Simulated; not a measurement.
FeSb:

```xyz
4
Lattice="4.0600 0.0000 0.0000 -2.0300 3.5161 0.0000 0.0000 0.0000 5.1300" Properties=species:S:1:pos:R:3 pbc="T T T"
Sb    2.0300    1.1720    3.8475
Sb    0.0000    2.3440    1.2825
Fe    0.0000    0.0000    2.5650
Fe    0.0000    0.0000    0.0000
```

- Program: an electronic-structure code
- Task: relaxation of cell and atoms
- Functional: RPBE
- Dispersion: D3(BJ)
- Potentials or basis: built-in PAW
- Cutoff: 420 eV (not typed: the program's choice for these potentials)
- k mesh: 8 × 8 × 5
- Occupations: fermi-dirac, width 0.05 eV
- Spin: collinear spin, ferromagnetic start
- Starting moments: [0.0, 0.0, 3.0, 3.0] μB

At the start: volume 18.31 Å³/atom.

Q: Where does the relaxation end?

A: It ends after 6 steps and the volume is 14.64 Å³/atom (-20.0 %); space group P6_3/mmc (No. 194, to 0.05 Å); moment 1.84 μB per cell.

The path:
```tsv
step	energy change (eV)	largest force (eV/Å)	volume (Å³)
1	0.0000	0.0000	73.23
2	-1.2862	0.0000	63.38
3	-1.3562	0.0000	55.08
4	-1.5031	0.0000	58.57
5	-1.5031	0.0000	58.58
6	-1.4934	0.0000	58.58
```

Final structure:
```yaml
crystal:
  lattice:
    - [3.77250, 0.00000, 0.00000]
    - [-1.88625, 3.26708, 0.00000]
    - [0.00000, 0.00000, 4.75291]
  atoms:
    - { symbol: Sb, position: [0.66667, 0.33333, 0.75000] }
    - { symbol: Sb, position: [0.33333, 0.66667, 0.25000] }
    - { symbol: Fe, position: [0.00000, 0.00000, 0.50000] }
    - { symbol: Fe, position: [0.00000, 0.00000, 0.00000] }
```

Caveat: the volume moved by over 15 %; the plane-wave basis is chosen anew once the cell has moved, so the energies of steps on either side of that aren't comparable; the volume moved by -20 % from the deposited cell, more than functionals usually miss; only a ferromagnetic start was run, and an antiferromagnetic order may lie lower in energy; pairwise dispersion overbinds metals, which lowers pressure and volume; the PAW data sets come from PBE, with cores solved anew for the run's functional, which leaves a small shift of forces and pressure.

Time and hardware: the RPBE+D3(BJ) cell relaxation behind this (4 atoms in its input) took 62 s of wall time on 2 threads of Intel Xeon Platinum 8259CL (Skylake/Cascade Lake), with a peak memory of 0.54 GiB. The command was `dft run input.yaml --threads 2 --pin off --max-ram 5632MiB --backend cpu --events-out ev --progress --plain --runs-dir out`. The host was shared with other jobs. The program was a development build.
